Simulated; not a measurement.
**TiAg: equation of state with r2SCAN**

TiAg:

```
Ag Ti
1.0
     2.90381    0.00000    0.00000
     0.00000    2.90381    0.00000
     0.00000    0.00000    8.13270
Ag Ti
2 2
Direct
  0.50000 0.00000 0.62675
  0.00000 0.50000 0.37325
  0.50000 0.00000 0.11651
  0.00000 0.50000 0.88349
```

The cell comes from a database or a generator and needn't be the stable form of this composition.

- Program: an electronic-structure code
- Task: equation of state
- Functional: r2SCAN
- Potentials or basis: built-in PAW
- Cutoff: 500 eV
- Density cutoff: 2000 eV
- k mesh: 9 × 9 × 4
- Occupations: fermi-dirac, width 0.05 eV
- Spin: no spin polarisation

```json
{"Equilibrium volume": "17.11 Å³/atom", "Bulk modulus at fixed shape and positions": "117 GPa", "Pressure derivative of the bulk modulus": "4.6"}
```

Energy against volume, from the lowest point:
| volume (Å³/atom) | energy (meV/atom) |
| --- | --- |
| 16.115 | 23.40 |
| 16.458 | 9.61 |
| 16.801 | 2.03 |
| 17.144 | 0.00 |
| 17.487 | 2.93 |
| 17.830 | 10.29 |
| 18.173 | 21.60 |

All runs of the series together: 51 s on 2 threads of Arm Neoverse V2, on a shared host.

Caveat: the cell was scaled at fixed shape and fractional positions, which overstates the stiffness of a crystal with free parameters, most of all of layers and chains; the PAW data sets were made with another functional, which shifts forces and pressure a little.
